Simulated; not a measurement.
Gradients around a point defect in CaF2 with Zn replacing Ca

Defect: Zn replacing Ca, neutral cell, 24 atoms; a supercell of CaF2 (fluorite type, Fm-3m) built from a refined structure from the COD, with all atoms left at the host's positions.

Space group Fm-3m (No. 225); a = 10.9240 Å.

| site | Wyckoff | site symmetry | x | y | z |
| --- | --- | --- | --- | --- | --- |
| Zn | 4a | m-3m | 0.0000 | 0.0000 | 0.0000 |
| Ca2 | 24d | m.mm | 0.2500 | 0.2500 | 0.0000 |
| Ca8 | 4b | m-3m | 0.5000 | 0.5000 | 0.5000 |
| F9 | 32f | .3m | 0.1250 | 0.1250 | 0.1250 |
| F12 | 32f | .3m | 0.6250 | 0.3750 | 0.3750 |

One atom of each set is listed; the run and its k-mesh use a cell of 24 atoms with edges of 7.72, 7.72, 7.72 Å.

All values are calculated (DFT, PBE, plane waves and PAW, scalar-relativistic, 420 eV cutoff, Γ-centred 3×3×3 k-points, Fermi–Dirac smearing 0.01 eV), not measured.

V_zz is the principal component of the electric field gradient with the largest magnitude, η = (V_xx − V_yy)/V_zz and C_Q = eQV_zz/h.

Moments used: Q(67Zn) = 122.0 mb; Q(43Ca) = -40.80 mb. A dash for C_Q marks nuclei without such a moment.

Problem. What gradients do the nuclei at and around the defect feel?

Solution. The run is not spin-polarised.

| site | atoms alike | distance (Å) | V_zz (10²¹ V/m²) | η | C_Q (MHz) |
| --- | --- | --- | --- | --- | --- |
| Zn | 1 | 0.00 | 0.00 | – | 0 |
| F9 | 8 | 2.37 | 3.48 | 0.00 | – |
| Ca2 | 6 | 3.86 | 0.11 | 0.60 | -0.110 |
| F12 | 8 | 4.53 | 0.11 | 0.00 | – |
| Ca8 | 1 | 5.46 | 0.00 | – | 0 |

In the pure host every site is cubic and has no gradient, so all of these come from the defect and its images.

The impurity has 8 F at 2.37 Å.

The defect repeats with the cell of 24 atoms, so it feels its images. Ca2, F12 and Ca8 lie about as near to a second image as to the first, so V_zz and η there (zeros too) aren't those beside a lone defect. The neighbours have not yet relaxed around the defect (largest force 0.59 eV/Å), and relaxing can change the values around it severalfold.

The run behind this (24 atoms in its input) needed 10 s of wall time on one thread of Intel Xeon 6975P-C (Granite Rapids). Launch command: `dft run input.yaml --threads 1 --pin off --max-ram 2560MiB --backend cpu --events-out ev --progress --plain --runs-dir out`. The machine was shared with other jobs. The program was a development build.
